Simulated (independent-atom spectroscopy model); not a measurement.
Peak areas are calculated for a homogeneous solid (computed cross sections, dipole angular factors, TPP-2M paths, tabulated binding energies of the elements, no chemical shifts). The TPP-2M gap parameter is set to 0, which shortens the paths if the solid is an insulator. At this photon energy non-dipole terms are ignored and TPP-2M is extrapolated. Listed are full shells bound by more than 14 eV, with kinetic energy above 150 eV and area above 1 % of the strongest (a doublet is listed only if both partners pass the cuts on binding and kinetic energy, and then whole if its stronger partner passes 1 %); Auger lines and the 2s levels of N, O and F are left out, and shallow levels are bands in real solids. Conditions: photon energy 5414.7 eV, 45° between source and analyser; density 6.367 g/cm³.

Question: Every element of the compound shows at least one peak. Which elements are present, and in what ratio?

```
binding energy (eV)  relative intensity
               18.1                 3.5
               20.7                 2.6
               83.3                 4.9
              106.4                 2.7
              136.9                 6.2
              141.7                 5.0
              147.0                 2.4
              182.0                 4.9
              189.0                 2.7
              257.0                 4.4
              270.0                 2.9
              412.2                27.8
              434.3                20.4
              643.5                24.1
              761.9                12.4
              891.8                 9.3
             1550.0                28.8
             1596.0                15.6
             1782.0                20.1
             2484.0               100.0
             2586.0                71.9
             2822.0                25.8
             3066.0                57.1
             3554.0                22.8
             3851.0                12.7
```

In this model the signal per atom, relative to the largest, is 1.00 for the peak at 2484.0, 0.288 for the peak at 1550.0, 0.258 for the peak at 2822.0.

Answer: PbBrCl. Assignments: 18.1 Pb 5d5/2, 20.7 Pb 5d3/2, 83.3 Pb 5p3/2, 106.4 Pb 5p1/2, 136.9 Pb 4f7/2, 141.7 Pb 4f5/2, 147.0 Pb 5s, 182.0 Br 3p3/2, 189.0 Br 3p1/2, 257.0 Br 3s, 270.0 Cl 2s, 412.2 Pb 4d5/2, 434.3 Pb 4d3/2, 643.5 Pb 4p3/2, 761.9 Pb 4p1/2, 891.8 Pb 4s, 1550.0 Br 2p3/2, 1596.0 Br 2p1/2, 1782.0 Br 2s, 2484.0 Pb 3d5/2, 2586.0 Pb 3d3/2, 2822.0 Cl 1s, 3066.0 Pb 3p3/2, 3554.0 Pb 3p1/2, 3851.0 Pb 3s. Intensity over signal per atom gives Pb 100.0/1.00 ≈ 100, Br 28.8/0.288 ≈ 100, Cl 25.8/0.258 ≈ 100, in the ratio 1 : 1 : 1.
